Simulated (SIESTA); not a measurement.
Runs of SIESTA 5.4.2 on ScF3. It takes space group Pm-3m (No. 221, cubic). The conventional cell has a = 4.012 Å, b = 4.012 Å, c = 4.012 Å, α = 90.00°, β = 90.00°, γ = 90.00°. Around Sc (site symmetry m-3m) lie 6 F at 2.01 Å. F (site symmetry 4/mmm) is surrounded by 2 Sc at 2.01 Å. 

```csv
task,level,potentials or basis,gap on the mesh (eV),pressure (GPa)
band structure,PBEsol,"PseudoDojo 0.4 standard (PBEsol files), DZP (energy shift 0.003 Ry; two zetas on semicore shells)",6.12,1.9
band structure,LDA,"PseudoDojo 0.4 standard (LDA files), DZP (energy shift 0.003 Ry; two zetas on semicore shells)",(b),-1.6
band structure,BLYP,"PseudoDojo 0.4 standard (PBE files), DZP (energy shift 0.003 Ry; two zetas on semicore shells)",(a),7.2
band structure,vdW-DF-cx,"PseudoDojo 0.4 standard (PBE files), DZP (energy shift 0.003 Ry; two zetas on semicore shells)",6.19,3.4
```

Alike in all rows: no spin polarisation; cell as given; k mesh 7 × 7 × 7; smearing fermi-dirac 0.05 eV; grid cutoff 800 Ry; energy shift 0.003 Ry.

Question: Estimate the missing entries.

Answer: (a) 6.21; (b) 6.06.

Caveats: the basis of atomic orbitals isn't converged, which shifts pressures, moduli and gaps; the potentials were made for another functional, which shifts forces and pressure (some runs).

Wall times with 4 atoms in the input: LDA band structure, 2.2 min; BLYP band structure, 2.4 min; PBEsol band structure, 2.4 min; vdW-DF-cx band structure, 4 min. They ran on one thread of Intel Xeon at 2.5 GHz (Skylake/Cascade Lake). Launch command of the longest: `siesta ScF3.fdf > ScF3.out 2>&1`. Each time covers all that its run computed. The hosts were shared with other jobs, which can slow a run.
